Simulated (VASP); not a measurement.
Write the native input for VASP 6.6.1 that does the following.

- Task: single point
- Functional: PBEsol
- Potentials or basis: VASP PAW PBE potentials, release 64 (Cr_pv, B, N)
- Cutoff: 450 eV
- k mesh: 3 × 4 × 4
- Occupations: gaussian, width 0.03 eV
- Spin: collinear spin, ferromagnetic start
- Starting moments: [1.0, 0.0, 0.0, 0.0, 0.0, 0.0, 0.0, 0.0, 0.0, 0.0, 0.0, 0.0, 0.0, 0.0, 0.0, 0.0, 0.0, 0.0, 0.0, 0.0, 0.0, 0.0, 0.0, 0.0] μB
- Fixed moment: 1 μB
- Dq: 0
- Further INCAR settings: LREAL = Auto; ALGO = Normal; EDIFF = 1e-05; NBANDS = 74; ISYM = 0

The structure of CrB11N12 (a cell with a defect) lies in POSCAR:

```
CrB11N12                                
1.0
    0.0000000000      5.4225000000      5.4225000000
    3.6150000000      0.0000000000      3.6150000000
    3.6150000000      3.6150000000      0.0000000000
  Cr              B               N             
     1    11    12
Direct
     0.9875042318264932    0.0081933159662050    0.9995114051130550
     0.0048832670704059    0.0003541777777470    0.4941113870548324
     0.0050383970471218    0.4961882900315565    0.9995151991846104
     0.0072448704736108    0.4964781707243600    0.4925918166262933
     0.3335026609989930    0.0020763442931993    0.0015278575036568
     0.3416311147719288    0.9978310662208354    0.4885852731496158
     0.3405196407222180    0.4917950464841817    0.9966369870301081
     0.3343202179776806    0.5000493016051522    0.4990263419212712
     0.6632078057438312    0.0000827566192451    0.9997984955156380
     0.6579811339042217    0.0029676218902242    0.5088417614069490
     0.6586441002922335    0.5078968950013548    0.0028877454724028
     0.6700256439779643    0.4982621845179002    0.4978553066806642
     0.0946231734755536    0.1362630676846353    0.1335537400577910
     0.1014876298805260    0.1339433367913233    0.5787669994632704
     0.0997737212550279    0.5847255387479245    0.1307659584838964
     0.0865240231777587    0.6241378180927120    0.6223881470587010
     0.4243721799233524    0.1182164591363635    0.1160219248070574
     0.4121171180655945    0.1247886986662669    0.6320321238012305
     0.4124236500595358    0.6324839261231441    0.1240217650810966
     0.4207982135902462    0.6226239428906758    0.6212532767614527
     0.7041084715042755    0.1482479282304419    0.1503543909543403
     0.7532745519970513    0.1246244336998580    0.6231252427011704
     0.7531667642364424    0.6233378417388497    0.1242339887109283
     0.7521544180279298    0.6234238370658529    0.6235058654599651
```

One way to write it, as run:

INCAR

```
PREC     = Accurate       # precision mode
ENCUT    = 450            # plane-wave cutoff, eV
EDIFF    = 1E-5           # SCF threshold, eV
ISMEAR   = 0              # smearing method
SIGMA    = 0.03           # smearing width, eV
LREAL    = Auto         
LASPH    = True           # aspherical terms in the spheres
NELM     = 120            # most SCF steps
ALGO     = Normal         # electronic algorithm
ISIF     = 2              # what is computed and relaxed
LWAVE    = False          # write WAVECAR
LCHARG   = False          # write CHGCAR
ISPIN    = 2              # spin polarisation
MAGMOM   = 1 0 0 0 0 0 0 0 0 0 0 0 0 0 0 0 0 0 0 0 0 0 0 0 # initial moments
LORBIT   = 11             # projections on sites
NUPDOWN  = 1              # fixed moment
LMAXMIX  = 4              # l up to which the mixer works
GGA      = PS             # functional
NBANDS   = 74             # bands
ISYM     = 0
```

KPOINTS

```
regular mesh
0
Gamma
  3 4 4
```

Potentials or basis: VASP PAW PBE potentials, release 64 (Cr_pv, B, N).

The run is started by

```sh
$ cat potpaw_PBE.64/Cr_pv/POTCAR potpaw_PBE.64/B/POTCAR potpaw_PBE.64/N/POTCAR > POTCAR
$ mpirun -np 1 vasp_std > vasp.out
```

Results of the run:

| Item | Value |
| --- | --- |
| Largest force | 0.898 eV/Å |
| Net moment | 1.00 μB per cell |
| Site moments | Cr +0.97; B +0.01, -0.00, +0.00; N -0.00, -0.01 μB |
| Valence electrons inside the program's atomic spheres | Cr 11.89; B 2.10, 2.11, 2.08, 2.15, 2.07, 2.05, 2.12; N 4.03, 4.02, 4.01, 3.95, 3.97, 3.94, 3.92 |

Caveat: the k mesh is coarse (spacing up to 0.38 Å⁻¹), so the values aren't converged; the PAW data sets were made with another functional, which shifts forces and pressure a little; the total moment is fixed, so each spin has its own Fermi level.

Wall time 14 min on 1 thread of AMD EPYC 9R45 96-Core Processor (Zen 5) (shared host), peak memory 0.45 GiB.
